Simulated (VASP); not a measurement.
The system is SrHfO3.

```
CELL_PARAMETERS angstrom
4.09471 0.00000 0.00000
0.00000 4.09471 0.00000
0.00000 0.00000 4.09471
ATOMIC_POSITIONS crystal
Sr 0.50000 0.50000 0.50000
Hf 0.00000 0.00000 0.00000
O 0.00000 0.50000 0.00000
O 0.00000 0.00000 0.50000
O 0.50000 0.00000 0.00000
```

The cell comes from a database or a generator and needn't be the stable form of this composition.

Base run:

| Property | Result |
| --- | --- |
| Program | VASP 6.6.1 |
| Functional | TB-mBJ |
| Potentials or basis | VASP PAW PBE potentials, release 64 (Sr_sv, Hf_pv, O) |
| Cutoff | 520 eV |
| k mesh | 6 × 6 × 6 |
| Occupations | gaussian, width 0.02 eV |
| Spin | no spin polarisation |

Its results: band gap on the k mesh 5.28 eV, indirect (least direct gap 5.69 eV).

Q: The run is repeated on the same cell with these changes: functional from TB-mBJ to PBEsol. What comes out?

A: Band gap on the k mesh 3.69 eV, indirect (least direct gap 3.97 eV).

Caveats: spin-orbit coupling is left out, which moves the levels of the heavy elements.

Wall times with 5 atoms in the input: PBEsol band structure, 76 s; TB-mBJ band structure, 4.2 min. They ran on one MPI rank of Intel Xeon Platinum 8488C (Sapphire Rapids). Launch command: `mpirun -np 1 vasp_std > vasp.out`. The times give a sense of scale, and aren't a controlled comparison. The hosts were shared, so the times are rough.
